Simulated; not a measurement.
# AlCu3: how settings move the results

An exercise on one series of results from a longer session: the logs are not shown, and one member is left open.

Program: an electronic-structure code. Level of theory: DFT PBE, scalar-relativistic, plane waves, PAW for the base; runs at other levels say so in their headings and inputs. These are calculated values, not measurements.

### The system as given

The structure is orthorhombic, space group Pmmn (No. 59). The conventional cell has a = 4.173 Å, b = 5.107 Å, c = 4.512 Å, α = 90.00°, β = 90.00°, γ = 90.00°. Al (site symmetry mm2) has 12 Cu at 2.55 to 2.60 Å as nearest neighbours. Around Cu (site symmetry mm2) lie 4 Al at 2.55 Å and 8 Cu at 2.58 to 2.60 Å. Cu (site symmetry m) has 8 Cu at 2.54 to 2.60 Å and 4 Al at 2.57 to 2.60 Å as nearest neighbours.

Coordinates:

```xyz
8
Lattice="4.1725 0.0000 0.0000 0.0000 5.1070 0.0000 0.0000 0.0000 4.5117" Properties=species:S:1:pos:R:3 pbc="T T T"
Al    0.0000    0.0000    2.9827
Al    2.0863    2.5535    1.5290
Cu    0.0000    2.5535    2.9898
Cu    2.0863    0.0000    1.5219
Cu    0.0000    1.2816    0.7222
Cu    0.0000    3.8255    0.7222
Cu    2.0863    1.2720    3.7895
Cu    2.0863    3.8351    3.7895
```

The structure comes from the Materials Project (structure only); it is used as listed.

The first run:

The input, input.yaml:

```yaml
crystal:
  lattice:
    - [4.1725144, 0.0, 0.0]
    - [0.0, 5.10701746, 0.0]
    - [0.0, 0.0, 4.51171531]
  atoms:
    - { symbol: Al, position: [0.0, 0.0, 0.66111] }
    - { symbol: Al, position: [0.5, 0.5, 0.33889] }
    - { symbol: Cu, position: [0.0, 0.5, 0.66267495] }
    - { symbol: Cu, position: [0.5, 0.0, 0.33732505] }
    - { symbol: Cu, position: [0.0, 0.25094031, 0.16006468] }
    - { symbol: Cu, position: [0.0, 0.74905969, 0.16006468] }
    - { symbol: Cu, position: [0.5, 0.24905969, 0.83993532] }
    - { symbol: Cu, position: [0.5, 0.75094031, 0.83993532] }
basis:
  ecutwfc: 420
kpoints:
  mp_grid: { grid: [4, 4, 4] }
hamiltonian:
  xc: pbe
scf:
  occupations: { method: gaussian, width: 0.1 }
output:
  forces: true
  stress: true
  eigenvalues: true
```

Launch:

```bash
$ dft run input.yaml --threads 2 --pin off --max-ram 5120MiB --backend cpu --events-out ev --progress --plain --runs-dir out
```

Steps of the session up to this table: Probe: one point at the start; Base run on a denser mesh; Functional set to LDA; Functional: PBEsol; Functional set to r2SCAN.

One of the session's tables, all rows but one given; the rest of the session is left out.

It belongs to the step «The sweep of the functional side by side». 

| functional | largest force (eV/Å) |
| --- | --- |
| PBE | 0.060 |
| LDA | ? |
| PBEsol | 0.076 |
| r2SCAN | 0.050 |

Q: Estimate the row for LDA from the others.

As computed: largest force (eV/Å): 0.093. In the column «largest force (eV/Å)» it is the highest.

Wall-clock times with 8 atoms in the input, where recorded: PBE single point (2 runs), 8.4 to 45 s each; LDA single point, 33 s; PBEsol single point, 34 s; r2SCAN single point, 83 s. They ran on 2 threads of Intel Xeon at 2.7 GHz. Each time covers all that its run computed. The hosts were shared, and the program was a development build.
